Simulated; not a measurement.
Stationary points along a deformation path in CsBr

These are results of an electronic-structure code, DFT PBE, scalar-relativistic, plane waves, PAW, not measurements. The runs took a 420 eV cutoff, a Γ-centred 6×6×6 mesh and Gaussian smearing (0.05 eV). No spin polarisation. Energies are free energies at this smearing, counted from the undisturbed cell; pressure is positive in compression.

The starting cell (as given, not relaxed at this level; it stands at 1.1 GPa):

```xyz
2
Lattice="4.2860 0.0000 0.0000 0.0000 4.2860 0.0000 0.0000 0.0000 4.2860" Properties=species:S:1:pos:R:3 pbc="T T T"
Cs    0.0000    0.0000    0.0000
Br    2.1430    2.1430    2.1430
```

At fixed volume and fractional coordinates, lengths along (0.000, 0.000, 1.000) are scaled against those across it; ρ is that ratio over its starting value. V = 39.366 Å³/atom. Δσ is the stress along the axis less the mean stress across it (compression positive).

```csv
ρ,ΔE (meV/atom),Δσ (GPa),space group
0.650,533.7,20.83,P4/mmm
0.707,301.7,13.36,P4/mmm
0.780,136.2,7.63,P4/mmm
0.850,53.7,4.29,P4/mmm
0.920,13.4,2.01,P4/mmm
0.960,3.2,0.95,P4/mmm
1.000,0.0,0.00,Pm-3m
1.050,4.5,-1.11,P4/mmm
1.100,17.1,-2.20,P4/mmm
1.200,63.9,-4.43,P4/mmm
1.300,137.5,-6.86,P4/mmm
1.414,252.4,-9.93,P4/mmm
1.500,360.3,-12.43,P4/mmm
```

Question: How does the stress give the slope of the energy, and where is the energy stationary?

Answer: Along the path d ln(length) is 2/3 d ln ρ on the axis and −1/3 d ln ρ across it, so dE/d ln ρ = −(2/3) V Δσ: the energy falls with ρ where Δσ is positive. Δσ vanishes or changes sign at ρ = 1.000 (Pm-3m), a minimum at 0.0 meV/atom. Pairs of stationary points between two samples would go unseen, and could change a minimum read from distant neighbours into a maximum. At ρ = 1.000 the cell is cubic, where symmetry alone makes the stress isotropic and the slope zero.

Question: Which shear constant sets the curvature at ρ = 1?

Answer: For a cubic crystal E/V = (2/3) C (ln ρ)² with C = C′ = (C11 − C12)/2, so Δσ = −2C ln ρ. The parabola of Δσ against ln ρ through ρ = 0.960, 1 and 1.050 gives C ≈ 11.6 GPa with the ions clamped, rough because the steps are large. It is the stress–strain coefficient at this cell's pressure of 1.1 GPa, not the zero-pressure constant.

Question: Integrate that slope from ρ = 1 to 1.200 by the trapezoid rule.

Answer: With V/N in Å³ and 1 eV/Å³ = 160.2 GPa the slopes at ρ = 1.000, 1.050, 1.100, 1.200 are 0, 183, 360, 726 meV/atom per unit of ln ρ. The steps add 4.5 + 12.6 + 47.3 = 64.3 meV/atom, against 63.9 from the energies; the trapezoid rule misses the curvature of the slope within each step.

Time and hardware: 13 of the runs behind this (PBE single point; inputs of 2 atoms) took 1.6 to 4.5 s of wall time each (median 3 s), on one thread of Arm Neoverse V1. Launch command: `dft run input.yaml --threads 1 --pin off --max-ram 2560MiB --backend cpu --events-out ev --progress --plain --runs-dir out`. The hosts were shared, and the program was a development build.
